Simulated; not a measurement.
# SnO2 with Zr replacing Sn: Gradients around a point defect

Defect: Zr replacing Sn, neutral cell, 24 atoms; a supercell of SnO2 (rutile type, P4_2/mnm) built from a refined structure from the COD, with all atoms left at the host's positions.

```cif
data_ZrSn7O16
_symmetry_space_group_name_H-M 'Fmmm'
_symmetry_Int_Tables_number 69
_cell_length_a 6.3730
_cell_length_b 13.4011
_cell_length_c 13.4011
_cell_angle_alpha 90.000
_cell_angle_beta 90.000
_cell_angle_gamma 90.000
loop_
_atom_site_label
_atom_site_type_symbol
_atom_site_symmetry_multiplicity
_atom_site_Wyckoff_symbol
_atom_site_fract_x
_atom_site_fract_y
_atom_site_fract_z
Zr Zr 4 a 0.0000 0.0000 0.0000
Sn2 Sn 4 b 0.5000 0.0000 0.0000
Sn3 Sn 8 c 0.0000 0.7500 0.7500
Sn5 Sn 8 d 0.7500 0.0000 0.7500
Sn7 Sn 8 e 0.7500 0.2500 0.0000
O9 O 8 i 0.0000 0.0000 0.8465
O10 O 8 i 0.5000 0.0000 0.8465
O11 O 16 m 0.0000 0.7500 0.5965
O13 O 16 k 0.7500 0.8465 0.7500
O15 O 16 o 0.7500 0.0964 0.0000
```

One atom of each set is listed; the run and its k-mesh use a cell of 24 atoms with edges of 7.42, 7.42, 7.42 Å.

The numbers come from a DFT calculation (PBE, plane waves and PAW, scalar-relativistic, 420 eV cutoff, Γ-centred 4×4×4 k-points, Fermi–Dirac smearing 0.01 eV).

V_zz is the principal component of the electric field gradient with the largest magnitude, η = (V_xx − V_yy)/V_zz and C_Q = eQV_zz/h.

Moments used: Q(91Zr) = -176.0 mb; Q(17O) = -25.58 mb. A dash for C_Q marks nuclei without such a moment.

The last gradient column comes from a run on the pure host: its own cell of 6 atoms at the same lattice, PBE, 7×7×10 k-points, atoms as given. Small differences can come from the two k-meshes. The host run has forces up to 0.3 eV/Å, so its positions are off equilibrium and its gradients hang on them. Its pressure is 11 GPa.

(1) List the sites by distance from the defect with their parameters.

Results:

(1) The run is not spin-polarised.

| site | atoms alike | distance (Å) | to the next image (Å) | V_zz (10²¹ V/m²) | η | C_Q (MHz) | V_zz (η) in the pure host |
| --- | --- | --- | --- | --- | --- | --- | --- |
| Zr | 1 | 0.00 | 6.37 | 8.66 | 0.74 | -36.9 | Sn -5.62 (0.90) |
| O15 | 4 | 2.05 | 4.95 | 7.29 | 0.76 | -4.51 | -10.50 (0.10) |
| O9 | 2 | 2.06 | 5.63 | -7.19 | 0.79 | 4.45 | -10.50 (0.10) |
| Sn2 | 1 | 3.19 | 3.19 | -3.46 | 0.88 | – | -5.62 (0.90) |
| O11 | 4 | 3.59 | 4.80 | -10.50 | 0.11 | 6.49 | -10.50 (0.10) |
| Sn5 | 2 | 3.71 | 3.71 | -6.25 | 0.86 | – | -5.62 (0.90) |
| Sn7 | 2 | 3.71 | 3.71 | -5.66 | 1.00 | – | -5.62 (0.90) |
| O10 | 2 | 3.79 | 3.79 | -10.47 | 0.07 | 6.47 | -10.50 (0.10) |
| O13 | 4 | 4.24 | 4.24 | -10.45 | 0.10 | 6.46 | -10.50 (0.10) |
| Sn3 | 2 | 4.74 | 4.74 | -5.50 | 0.96 | – | -5.62 (0.90) |

Against the pure host, among the host's own atoms, the gradient tensor moves most on O15 at 2.05 Å, by 5.87 along its most changed direction (V_zz from -10.50 to 7.29, now along another axis); on Sn3, the farthest listed (4.74 Å), it moves by 0.18. On O15 the largest value lies along another axis than in the host, so the two V_zz can't be compared directly.

The impurity has 6 O at 2.05–2.06 Å.

The defect repeats with the cell of 24 atoms, so it feels its images. Sn2, Sn5, Sn7, O10, O13 and Sn3 lie about as near to a second image as to the first, so V_zz and η there (zeros too) aren't those beside a lone defect. Without spin–orbit coupling (the program notes it for Sn and Zr) the gradients can shift by some per cent, and by up to a factor of two, as the program warns. The cell keeps the host's lattice, and with the defect in it the PBE pressure is 13 GPa. The neighbours have not yet relaxed around the defect (largest force 0.71 eV/Å), and relaxing can change the values around it severalfold. Where η is near 1 the sign of V_zz means little.

Hardware: 1 thread of Arm Neoverse V2 (aarch64; 8 cores open to the job, memory cap 3.0 GiB, no GPU), a shared host with a load of 0.4 a core. Wall time 53 s, CPU time 53 s, peak memory 0.91 GiB.
